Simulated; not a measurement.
W interstitial in WS2

The calculation used DFT PBE, scalar-relativistic, plane waves, PAW. Settings: 420 eV cutoff, 2×2×2 k-mesh, shifted by half a step, Gaussian smearing of 0.01 eV, collinear spin in charge +1, +3 alone.

Host crystal, relaxed:

```yaml
crystal:
  lattice:
    - [1.59387, 0.92022, 7.47445]
    - [-1.59387, 0.92022, 7.47445]
    - [0.00000, -1.84045, 7.47445]
  atoms:
    - { symbol: W, position: [0.00068, 0.00068, 0.00068] }
    - { symbol: S, position: [0.40407, 0.40407, 0.40407] }
    - { symbol: S, position: [0.26395, 0.26395, 0.26395] }
```

Supercell of 48 atoms, rows in host cell vectors: 1 1 -3; 1 -3 1; -3 1 1. Atoms relax at the host's cell, keeping the symmetry that the supercell leaves at the site. The cell is small, so energies carry finite-size errors of tenths of an eV. The host's Kohn–Sham gap is 1.64 eV. Atoms are taken from and returned to the elements' standard states. Charged cells are corrected for image charges with the computed static dielectric tensor (mean 8.8) and aligned with the host's potential at far atoms (alignment terms reach 0.48 eV; the program doubts the alignment in some charges, where it is up to 0.48 eV). No band-filling term is added, and the Fermi level counts from the host's valence band top.

Spin-orbit coupling is left out, which matters for the bands and energies of heavy elements.

Defect: W interstitial set at (0.812, 0.844, 0.844) of the host cell. In charges +3, +2, +1, 0 some atom moved by up to 0.7 Å, so the relaxed defect can differ in kind from the start. Before relaxation its nearest neighbours are 2 S at 2.81 Å, 1 S at 2.82 Å, 3 S at 2.87 Å.

```json
{"charge": "+3", "E_f at the valence band top (eV)": "5.72", "over the neutral state (eV)": "-0.66", "moment (μB)": "1.00", "largest move (Å)": "0.62", "atoms near the site": "3 S at 2.36 Å, 1 W at 3.05 Å, 3 S at 3.22 Å"}
{"charge": "+2", "E_f at the valence band top (eV)": "5.16", "over the neutral state (eV)": "-1.21", "moment (μB)": "0.00", "largest move (Å)": "0.65", "atoms near the site": "3 S at 2.33 Å, 1 W at 3.07 Å, 3 S at 3.26 Å"}
{"charge": "+1", "E_f at the valence band top (eV)": "5.50", "over the neutral state (eV)": "-0.87", "moment (μB)": "1.00", "largest move (Å)": "0.59", "atoms near the site": "3 S at 2.35 Å, 1 W at 3.07 Å, 3 S at 3.20 Å"}
{"charge": "0", "E_f at the valence band top (eV)": "6.38", "over the neutral state (eV)": "0.00", "moment (μB)": "0.00", "largest move (Å)": "0.65", "atoms near the site": "3 S at 2.31 Å, 1 W at 2.88 Å, 3 S at 3.25 Å"}
```

Among the charges computed the stable one is +2 at the valence band top, changing to +1 at 0.34 eV, changing to 0 at 0.87 eV. In charge +3 the extra carrier would gain by moving to a band edge of the host, so it isn't bound in the gap. In charge +3 the cell has partly filled bands: a level of the defect may be part filled, the carrier may sit in the host's bands, or levels may cross between the k points, so transitions that involve it are doubtful. Other sites of the defect weren't tried.

Timing: 6 of the runs behind this needed 3.5 s to 4.6 min of wall time each (median 38 s), on 1 to 10 threads of various AMD EPYC and Intel Xeon processors (where recorded). Among them: PBE single point (48 atoms), 14 s on 4 threads; PBE relaxation (3 runs, 49 atoms), 51 s to 4.6 min each on 4 threads. Launch command of the longest: `dft run input.yaml --threads 4 --pin off --max-ram 10240MiB --backend cpu --events-out ev --progress --plain --runs-dir out`. The times give a sense of scale, and aren't a controlled comparison. Some machines were shared, so the times are rough. The program was a development build.
